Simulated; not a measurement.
# LiTaWO₆: Ta-181 nuclear quadrupole resonance

Cell: a Materials Project structure (computed, not necessarily an observed phase), taken as it stands.

Space group P4_122 (No. 91); a = 7.4435, c = 10.4481 Å.

| site | Wyckoff | site symmetry | x | y | z |
| --- | --- | --- | --- | --- | --- |
| Li | 4b | .2. | 0.5000 | 0.1371 | 0.0000 |
| Ta | 4b | .2. | 0.5000 | 0.7412 | 0.0000 |
| W | 4a | .2. | 0.0000 | 0.7479 | 0.0000 |
| O13 | 4c | ..2 | 0.5598 | 0.5598 | 0.8750 |
| O14 | 4c | ..2 | 0.9290 | 0.9290 | 0.8750 |
| O15 | 8d | 1 | 0.5651 | 0.9465 | 0.8790 |
| O17 | 8d | 1 | 0.7431 | 0.2450 | 0.8095 |

One atom of each set is listed.

Method: Kohn–Sham DFT, r2SCAN, plane waves and PAW, scalar-relativistic, 500 eV cutoff, Γ-centred 3×3×2 k-points, Fermi–Dirac smearing 0.02 eV.

Ta-181: I = 7/2, Q = 3170 mb (year-2017 value). Static lattice, zero field.

Question: At which frequencies do the Ta-181 NQR lines lie?

Answer: For I = 7/2 and η = 0 the lines are |C_Q|/14 times 1, 2 and 3; η shifts the lowest up most.

```tsv
site	atoms	V_zz (10²¹ V/m²)	C_Q (MHz)	η	line frequencies (MHz)
Ta	4	8.28	634	0.14	48.3, 89.7, 135.7
```

At this cell the r2SCAN pressure is -7 GPa, so with r2SCAN the cell would shrink if it were relaxed. The entry's cell may itself be off. The largest force is 0.8 eV/Å, so the atoms aren't at the calculated equilibrium and relaxing them would move these values. Without spin–orbit coupling the gradients at and beside Ta can be off by some per cent, at some sites by more. With these PAW files V_zz is typically within 2 to 3 % of all-electron values, but misses above 10 % occur on Ta.

The run behind this (36 atoms in its input) took 6.3 min (wall time) on one thread of Arm Neoverse N1. The command was `dft run input.yaml --threads 1 --pin off --max-ram 2560MiB --backend cpu --events-out ev --progress --plain --runs-dir out`. The host was shared with other jobs. The program was a development build.
